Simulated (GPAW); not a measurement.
# LiO (P4/mmm) in GPAW: a series of runs

Aim: see how the results for LiO move with the level of theory and the settings. Levels: RPBE, PBE. Tasks: single point.

All numbers are computed with GPAW 26.7.0; they aren't measurements. Logs are shortened: lines on timing, memory, paths and dates and some standing lists are left out, and cuts for length are marked. The log counts tension as positive stress, the text compression.

### 1 The structure

It takes space group P4/mmm (No. 123, tetragonal). The conventional cell has a = 2.672 Å, b = 2.672 Å, c = 2.132 Å, α = 90.00°, β = 90.00°, γ = 90.00°. O (site symmetry 4/mmm) is surrounded by 2 O at 2.13 Å and 8 Li at 2.17 Å. Around Li (site symmetry 4/mmm) lie 2 Li at 2.13 Å and 8 O at 2.17 Å.

The cell comes from a database or a generator and needn't be the stable form of this composition.

### 2 Single point, RPBE

The input, run.py:

```python
from ase import Atoms
from ase.dft.bandgap import bandgap
from ase.io import write
from ase.units import GPa
from gpaw import GPAW, PW

atoms = Atoms(['O', 'Li'],
              cell=[[2.671606, 0.0, 0.0],
                    [0.0, 2.671606, 0.0],
                    [0.0, 0.0, 2.131882]],
              scaled_positions=[[0.5, 0.5, 0.5],
                                [0.0, 0.0, 0.0]],
              pbc=True)

calc = GPAW(mode=PW(800),
            xc='RPBE',
            kpts={'size': (10, 10, 12), 'gamma': True},
            occupations={'name': 'methfessel-paxton', 'order': 0, 'width': 0.1},
            nbands=11,
            convergence={'density': 1e-05, 'energy': 1e-05},
            maxiter=150,
            txt='gpaw.txt')
atoms.calc = calc
energy = atoms.get_potential_energy()
forces = atoms.get_forces()
stress = atoms.get_stress()
calc.write('gs.gpw')
write('result.traj', atoms)
print(f'Energy: {energy:.6f} eV')
print('Forces (eV/A):')
print(forces.round(4))
print('Stress (GPa):', (stress / GPa).round(3))
print('Fermi level:', round(calc.get_fermi_level(), 4), 'eV')
print(f'Gap: {bandgap(calc)[0]:.4f} eV, direct: {bandgap(calc, direct=True)[0]:.4f} eV')
```

Potentials or basis: the program's PAW data sets (release 1.2.1) made for this functional, pw.

Command:

```console
OMP_NUM_THREADS=1 python run.py
```

gpaw.txt:

```text
__  _  _
 | _ |_)|_||  |
 |__||  | ||/\| - 26.7.0

Input parameters:
  mode=PW(ecut=800.0),
  convergence={'density': 1e-05, 'energy': 1e-05},
  kpts=MonkhorstPack(size=(10, 10, 12), gamma=True),
  maxiter=150,
  nbands=11,
  occupations=Occupations(name='methfessel-paxton', order=0, width=0.1),
  xc=XC(name='RPBE')

Diagonalizing LCAO Hamiltonian
Converting LCAO to pw mode
   .------.
  /|      |
 * |  O   |
 | .------.
 |/      /
 Li-----*

Atoms  # Å, Bohr magnetons
|   | symbol |        x |        y |        z |    initial magnetic moments |
|---|--------|----------|----------|----------|-----------------------------|
| 0 |      O | 1.335803 | 1.335803 | 1.065941 | ( 0.0000,  0.0000,  0.0000) |
| 1 |     Li | 0.000000 | 0.000000 | 0.000000 | ( 0.0000,  0.0000,  0.0000) |

Unit cell  # Å
| periodic |        x |        y |        z |  lengths |    angles |
|----------|----------|----------|----------|----------|-----------|
|      yes | 2.671606 | 0.000000 | 0.000000 | 2.671606 | 90.000000 |
|      yes | 0.000000 | 2.671606 | 0.000000 | 2.671606 | 90.000000 |
|      yes | 0.000000 | 0.000000 | 2.131882 | 2.131882 | 90.000000 |

Number of symmetries: 16
Symmetry operations  # r_c * U_cc + t_c -> r_c
|    | kind |            matrix            |
|----|------|------------------------------|
|  0 |  E   |  1, 0, 0,  0, 1, 0,  0, 0, 1 |
|  1 |  σ   |  1, 0, 0,  0, 1, 0,  0, 0,-1 |
|  2 |  σ   |  1, 0, 0,  0,-1, 0,  0, 0, 1 |
|  3 |  C2  |  1, 0, 0,  0,-1, 0,  0, 0,-1 |
|  4 |  σ   |  0, 1, 0,  1, 0, 0,  0, 0, 1 |
|  5 |  C2  |  0, 1, 0,  1, 0, 0,  0, 0,-1 |
|  6 |  C4  |  0, 1, 0, -1, 0, 0,  0, 0, 1 |
|  7 |  S4  |  0, 1, 0, -1, 0, 0,  0, 0,-1 |
|  8 |  C4  |  0,-1, 0,  1, 0, 0,  0, 0, 1 |
|  9 |  S4  |  0,-1, 0,  1, 0, 0,  0, 0,-1 |
| 10 |  σ   |  0,-1, 0, -1, 0, 0,  0, 0, 1 |
| 11 |  C2  |  0,-1, 0, -1, 0, 0,  0, 0,-1 |
| 12 |  σ   | -1, 0, 0,  0, 1, 0,  0, 0, 1 |
| 13 |  C2  | -1, 0, 0,  0, 1, 0,  0, 0,-1 |
| 14 |  C2  | -1, 0, 0,  0,-1, 0,  0, 0, 1 |
| 15 |  i   | -1, 0, 0,  0,-1, 0,  0, 0,-1 |

BZ-sampling:
  Number of BZ points: 1200
  Number of IBZ points: 147

  Monkhorst-Pack size: [10, 10, 12]
  Monkhorst-Pack shift: [0.05, 0.05, 0.041666666666666664]

K-points  # in reciprocal-cell coordinates
|     |                                coordinates |     weight |
|-----|--------------------------------------------|------------|
|   0 | (  0.00000000,   0.00000000,  -0.00000000) | 0.00083333 |
|   1 | (  0.00000000,   0.00000000,   0.08333333) | 0.00166667 |
|   2 | (  0.00000000,   0.00000000,   0.16666667) | 0.00166667 |
|   3 | (  0.00000000,   0.00000000,   0.25000000) | 0.00166667 |
|   4 | (  0.00000000,   0.00000000,   0.33333333) | 0.00166667 |
|   5 | (  0.00000000,   0.00000000,   0.41666667) | 0.00166667 |
|   6 | (  0.00000000,   0.00000000,   0.50000000) | 0.00083333 |
|   7 | (  0.10000000,   0.00000000,  -0.00000000) | 0.00333333 |
|   8 | (  0.10000000,   0.00000000,   0.08333333) | 0.00666667 |
|   9 | (  0.10000000,   0.00000000,   0.16666667) | 0.00666667 |
| ... |                                            |            |
| 146 | (  0.50000000,   0.50000000,   0.50000000) | 0.00083333 |

Plane wave coefficients: 802
Cutoff: 800.0 eV

Spin-components: 1 (collinear spins)
Bands:           11
Projectors:      8
Spin-degeneracy: 2
Datatype:        complex128

Parallelization:
  kpt:    1
  domain: 1
  band:   1

Density:
  Valence electrons: 7.0
  Components: 1
  Grid points: [18 18 14]
  Charge: 0.0  # |e|

Potential:
  Grid points: [18 18 14]

species:
  O:
    name:    Oxygen
    Z:       8.0
    valence: 6
    core:    2
    charge:  0.0  # [|e|]
    compensation charges:
      type: gauss
      rc: 0.21  # [Å]
      lmax: 2
    cutoffs:
      filter: 1.17  # [Å]
      core: 0.83  # [Å]
    projectors
    | kind |    occ | energy [eV] | rcut [Å] |
    |------|--------|-------------|----------|
    |   2s |  2.000 |     -24.041 |    0.688 |
    |   2p |  4.000 |      -8.984 |    0.598 |
    |    s |        |       3.170 |    0.688 |
    |    p |        |      18.228 |    0.598 |
    |    d |        |       0.000 |    0.619 |

    Using partial waves for O as LCAO basis

  Li:
    name:    Lithium
    Z:       3.0
    valence: 1
    core:    2
    charge:  0.0  # [|e|]
    compensation charges:
      type: gauss
      rc: 0.33  # [Å]
      lmax: 2
    cutoffs:
      filter: 1.91  # [Å]
      core: 2.55  # [Å]
    projectors
    | kind |    occ | energy [eV] | rcut [Å] |
    |------|--------|-------------|----------|
    |   2s |  1.000 |      -2.901 |    1.058 |
    |   2p |  0.000 |      -1.114 |    1.058 |
    |    s |        |      24.311 |    1.058 |

    Using partial waves for Li as LCAO basis

Reference energy: -2246.628707  # eV

eigensolver:
  PPCG
  Converge bands: occupied
  niter=2

density mixing:
  MSR1-Mixer
  Pratt-step length: 0.05
  Maximum mixing coefficient: 0.75
  Old densities: 10
  SVD Regularization: 0.005
  Good broyden scale: 1.0
  Trust region scale: 1.0
  Backstep threshold: 4.0
  History deletion threshold: 6.0
  Fourier metric: weight=20.0, sigma=0.015

occupation numbers:
  Methfessel-Paxton:
    width: 0.1000  # eV
    order: 0

poisson solver:
  ecut: 6400.0  # eV

xc functional:
  name: RPBE with 2 nearest neighbor stencil

convergence criteria:
- Maximum integral of absolute [dens]ity change: 1e-05 electrons / valence electron
- Maximum [total energy] change in last 3 cyles: 1e-05 eV / valence electron
- Maximum integral of absolute [eigenst]ate change: 4e-08 eV^2 / valence electron
maximum number of iterations: 150

SCF iterations
|iter     | |      energy | eigst |  dens |
|---------|-|-------------|-------|-------|
|iter:   1| |   -8.748335 | -0.10 |       |
|iter:   2| |   -8.716798 | -3.06 | -0.99 |
|iter:   3| |   -8.563902 | -1.99 | -1.02 |
|iter:   4| |   -8.566194 | -3.66 | -1.77 |
|iter:   5| |   -8.566910 | -4.36 | -2.20 |
|iter:   6| |   -8.567028 | -5.25 | -2.67 |
|iter:   7| |   -8.567028 | -7.09 | -3.63 |
|iter:   8| |   -8.567028c| -7.50c| -4.05 |
|iter:   9| |   -8.567028c| -8.24c| -4.98 |
|iter:  10| |   -8.567028c| -8.68c| -5.57c|

Converged in 10 steps
Energy contributions relative to reference atoms: (reference = -2246.628707)

Energy contributions:
  Kinetic:          10.389919
  Coulomb:         -10.161454
  Zero:              0.236806
  External:          0.000000
  Xc:               -9.029585
  Entropy:          -0.005428
  Spinorbit:         0.000000
  ----------------------------
  Free energy:      -8.569742
  Extrapolated:     -8.567028

dipole moment: (-1.529301, -1.529301, -1.220348)  # |e|*Ang

Fermi level: 3.011
Eigenvalues  # (at kpt = [0.000, 0.000, -0.000])
| band index |      eig [eV] | occ [0-2] |
|------------|---------------|-----------|
|          0 |       -15.449 |     2.000 |
|          1 |         1.677 |     2.000 |
|          2 |         1.677 |     2.000 |
|          3 |         4.866 |     0.000 |
|          4 |        11.693 |     0.000 |
|          5 |        17.998 |     0.000 |
|          6 |        22.387 |     0.000 |
|          7 |        22.387 |     0.000 |
|          8 |        25.268 |     0.000 |
|          9 |        30.509 |     0.000 |
|         10 |        35.369 |     0.000 |

No gap
No difference between direct/indirect transitions

Forces  # eV/Ang
|        x |        y |       z |
|----------|----------|---------|
|  0.00000 |  0.00000 | 0.00000 |  # O    0
| -0.00000 | -0.00000 | 0.00000 |  # Li   1

Stress tensor  # eV/Ang^3
|         x |         y |        z |
|-----------|-----------|----------|
| -0.039188 |  0.000000 | 0.000000 |
|  0.000000 | -0.039188 | 0.000000 |
|  0.000000 |  0.000000 | 0.000570 |

# Writing to gs.gpw (mode='')
```

Run time: 23 s. Hardware: 1 thread of Arm Neoverse V1, shared host; peak memory 0.16 GiB.

Results:

```yaml
Free_energy: -8.5697 eV
Pressure: 4.2 GPa
Band_gap_on_the_k_mesh: none (metal or under the smearing width)
```

Caveat: an odd number of electrons without spin polarisation forces a metal; a magnetic or distorted state may lie lower.

### 3 Single point, PBE

Changes to run.py since step 2:

```diff
@@ -1,4 +1,3 @@
-from ase import Atoms
 from ase.dft.bandgap import bandgap
-from ase.io import write
+from ase.io import read, write
 from ase.units import GPa
@@ -6,12 +5,6 @@
 
-atoms = Atoms(['O', 'Li'],
-              cell=[[2.671606, 0.0, 0.0],
-                    [0.0, 2.671606, 0.0],
-                    [0.0, 0.0, 2.131882]],
-              scaled_positions=[[0.5, 0.5, 0.5],
-                                [0.0, 0.0, 0.0]],
-              pbc=True)
+atoms = read('LiO.xyz')
 
 calc = GPAW(mode=PW(800),
-            xc='RPBE',
+            xc='PBE',
             kpts={'size': (10, 10, 12), 'gamma': True},
```

The input, LiO.xyz:

```xyz
2
Lattice="2.6716060000 0.0000000000 0.0000000000 0.0000000000 2.6716060000 0.0000000000 0.0000000000 0.0000000000 2.1318820000" Properties=species:S:1:pos:R:3 pbc="T T T"
O      1.3358030000      1.3358030000      1.0659410000
Li     0.0000000000      0.0000000000      0.0000000000
```

Potentials or basis: GPAW PAW data sets (gpaw-data 1.2.1), pw.

Command:

```console
OMP_NUM_THREADS=1 python run.py
```

Run time: 23 s. Hardware: 1 thread of Arm Neoverse V1, shared host; peak memory 0.16 GiB.

Results (log left out):

```
Free energy            : -9.1057 eV
Pressure               : 0.0 GPa
Band gap on the k mesh : none (metal or under the smearing width)
```

Stress tensor (GPa, compression positive):
```
 2.00  0.00  0.00
 0.00  2.00  0.00
 0.00  0.00 -4.02
```

Levels at points of the mesh, in eV from the Fermi level:
```tsv
k point	band 1	band 2	band 3	band 4	band 5	band 6	band 7
(0.00, 0.00, 0.00)	-18.37	-1.33	-1.33	1.84	8.53	14.89	19.08
(0.00, 0.00, 0.50)	-15.94	-5.40	0.24	0.24	8.60	16.67	18.66
(0.50, 0.00, 0.00)	-17.80	-4.64	-0.72	2.05	9.44	14.35	15.94
(0.50, 0.00, 0.50)	-15.24	-5.06	-2.95	0.54	12.47	12.84	15.37
(0.50, 0.50, 0.00)	-17.01	-4.55	-4.55	2.22	11.40	14.34	14.34
(0.50, 0.50, 0.50)	-14.70	-4.18	-1.79	-1.79	9.01	10.46	10.46
```

Caveat: an odd number of electrons without spin polarisation forces a metal; a magnetic or distorted state may lie lower.

### 4 Single point, PBE

Changes to run.py since step 3:

```diff
@@ -1,3 +1,4 @@
+from ase import Atoms
 from ase.dft.bandgap import bandgap
-from ase.io import read, write
+from ase.io import write
 from ase.units import GPa
@@ -5,3 +6,9 @@
 
-atoms = read('LiO.xyz')
+atoms = Atoms(['O', 'Li'],
+              cell=[[2.671606, 0.0, 0.0],
+                    [0.0, 2.671606, 0.0],
+                    [0.0, 0.0, 2.131882]],
+              scaled_positions=[[0.5, 0.5, 0.5],
+                                [0.0, 0.0, 0.0]],
+              pbc=True)
 
@@ -10,3 +17,3 @@
             kpts={'size': (10, 10, 12), 'gamma': True},
-            occupations={'name': 'methfessel-paxton', 'order': 0, 'width': 0.1},
+            occupations={'name': 'methfessel-paxton', 'order': 0, 'width': 0.02},
             nbands=11,
```

Command:

```console
OMP_NUM_THREADS=1 python run.py
```

It took 22 s on 1 thread of Arm Neoverse V1, shared host; peak memory 0.16 GiB.

Results (log left out):

```yaml
Free_energy: -9.1032 eV
Pressure: 0.0 GPa
Band_gap_on_the_k_mesh: none (metal or under the smearing width)
```

Stress tensor (GPa, compression positive):
```
 1.85  0.00  0.00
 0.00  1.85  0.00
 0.00  0.00 -3.77
```

Levels at points of the mesh, in eV from the Fermi level:
| k point | band 1 | band 2 | band 3 | band 4 | band 5 | band 6 | band 7 |
| --- | --- | --- | --- | --- | --- | --- | --- |
| (0.00, 0.00, 0.00) | -18.39 | -1.35 | -1.35 | 1.82 | 8.51 | 14.87 | 19.06 |
| (0.00, 0.00, 0.50) | -15.96 | -5.41 | 0.22 | 0.22 | 8.58 | 16.65 | 18.64 |
| (0.50, 0.00, 0.00) | -17.82 | -4.66 | -0.74 | 2.04 | 9.42 | 14.33 | 15.92 |
| (0.50, 0.00, 0.50) | -15.26 | -5.08 | -2.97 | 0.52 | 12.45 | 12.82 | 15.35 |
| (0.50, 0.50, 0.00) | -17.03 | -4.57 | -4.57 | 2.20 | 11.38 | 14.32 | 14.32 |
| (0.50, 0.50, 0.50) | -14.71 | -4.20 | -1.81 | -1.81 | 8.99 | 10.44 | 10.44 |

Caveat: an odd number of electrons without spin polarisation forces a metal; a magnetic or distorted state may lie lower.

### 5 Summary

```tsv
level	potentials or basis	smearing	gap on the mesh (eV)	pressure (GPa)
RPBE	the program's PAW data sets (release 1.2.1) made for this functional, pw	gaussian 0.1 eV	none	4.2
PBE	GPAW PAW data sets (gpaw-data 1.2.1), pw	gaussian 0.1 eV	none	0.0
PBE	GPAW PAW data sets (gpaw-data 1.2.1), pw	gaussian 0.02 eV	none	0.0
```

Alike in all rows: task single point; no spin polarisation; cell as given; k mesh 10 × 10 × 12; cutoff (eV) 800.

Caveats: an odd number of electrons without spin polarisation forces a metal; a magnetic or distorted state may lie lower.

Total energies depend on the potentials used, so only differences within one code and one set of settings carry meaning.
